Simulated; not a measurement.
Runs of the program on MgSe. It takes space group Fm-3m (No. 225, cubic). The conventional cell has a = 5.451 Å, b = 5.451 Å, c = 5.451 Å, α = 90.00°, β = 90.00°, γ = 90.00°. Around Se (site symmetry m-3m) lie 6 Mg at 2.73 Å. Mg (site symmetry m-3m) has 6 Se at 2.73 Å as nearest neighbours.

```csv
task,potentials or basis,spin,cell,k mesh,cutoff (eV),basis error allowed,gap on the mesh (eV),pressure (GPa)
relaxation of cell and atoms,"all-electron LAPW, scalar-relativistic",off,relaxed to 20 GPa,8 × 8 × 8,-,0.001 eV/atom,2.08,20.0
relaxation of cell and atoms,"all-electron LAPW, scalar-relativistic",off,relaxed,8 × 8 × 8,-,0.001 eV/atom,1.78,0.0
band structure,"all-electron LAPW, relativistic spinors","SOC, no magnetisation",as given,6 × 6 × 6,192,0.001 eV/atom,1.63,0.0
band structure,all-electron PAW datasets made for the crystal,off,as given,8 × 8 × 8,160,-,(a),(b)
relaxation of cell and atoms,"all-electron LAPW, scalar-relativistic",off,relaxed to 30 GPa,8 × 8 × 8,-,0.001 eV/atom,2.18,30.0
```

Alike in all rows: level PBEsol; smearing fermi-dirac 0.05 eV.

Problem. Fill in the values left out.

Solution. (a) 1.77; (b) -0.1.

A k mesh can miss the band edges, and rows without SOC leave out spin-orbit coupling on Se.

The runs don't all hold the same shells in valence.

Wall time of the runs with 2 atoms in the input: PBEsol band structure, 5.1 s; PBEsol cell relaxation (3 runs), 8.6 to 19 s each; PBEsol band structure with spin-orbit coupling, 53 s. They ran on one thread of Arm Neoverse V1. This isn't a like-for-like benchmark. The hosts were shared, and the program was a development build.
